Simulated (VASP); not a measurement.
**BaC2: Born charges and dielectric tensor with PBEsol**

The system is BaC2.

```
Ba C
1.0
    -2.20352    2.20352    3.63449
     2.20352   -2.20352    3.63449
     2.20352    2.20352   -3.63449
Ba C
1 2
Cartesian
  0.0000 0.0000 0.0000
  0.0000 0.0000 3.0020
  0.0000 0.0000 4.2670
```

The cell comes from a database or a generator and needn't be the stable form of this composition.

```yaml
Program: VASP 6.6.1
Task: Born charges and dielectric tensor
Functional: PBEsol
Potentials_or_basis: VASP PAW PBE potentials, release 64 (Ba_sv, C)
Cutoff: 520 eV
k_mesh: 10 × 10 × 10
Occupations: gaussian, width 0.02 eV
Spin: no spin polarisation
Ladder: free
Further_INCAR_settings: ALGO = Normal; EDIFF = 1e-08; IBRION = 8
```

```
Band gap on the k mesh                                  : 1.51 eV, indirect (least direct gap 2.22 eV)
Electronic dielectric tensor (diagonal)                 : 3.36, 3.36, 3.89
Born charges (mean of the diagonal)                     : Ba +2.49; C -1.25 e
Highest phonon frequency at Γ, LO-TO splitting left out : 1844 cm⁻¹
```

Levels at points of the mesh, in eV from the valence-band top:
| k point | band 7 | band 8 | band 9 | band 10 | band 11 | band 12 |
| --- | --- | --- | --- | --- | --- | --- |
| (0.00, 0.00, 0.00) | -1.69 | -0.83 | -0.83 | 3.21 | 3.21 | 3.75 |
| (0.50, 0.00, 0.00) | -1.97 | -1.63 | 0.00 | 4.71 | 5.27 | 5.68 |
| (0.50, 0.50, 0.00) | -1.21 | -0.88 | -0.71 | 1.51 | 5.51 | 6.33 |
| (0.50, 0.50, 0.50) | -0.98 | -0.98 | -0.22 | 2.69 | 5.87 | 6.43 |

Phonon frequencies in cm⁻¹ (negative: imaginary):
```csv
q point,frequencies
"(0.000, 0.000, 0.000)",0 0 0 141 141 149 149 175 1844
```

Electronic dielectric tensor:
```
3.36 0.00 0.00
0.00 3.36 0.00
0.00 0.00 3.89
```

Born effective charge tensors (e):
atom 1, Ba
```
2.52 0.00 0.00
0.00 2.52 0.00
0.00 0.00 2.44
```
atom 2, C
```
-1.26  0.00  0.00
 0.00 -1.26  0.00
 0.00  0.00 -1.22
```
atom 3, C
```
-1.26  0.00  0.00
 0.00 -1.26  0.00
 0.00  0.00 -1.22
```

Run time: 5.4 min on 4 MPI ranks on Intel(R) Xeon(R) 6975P-C (Granite Rapids), on a shared host, peak memory 0.76 GiB a rank.

Caveat: spin-orbit coupling is left out, which moves the levels of the heavy elements. As with any semilocal functional, this PBEsol gap is likely too small.
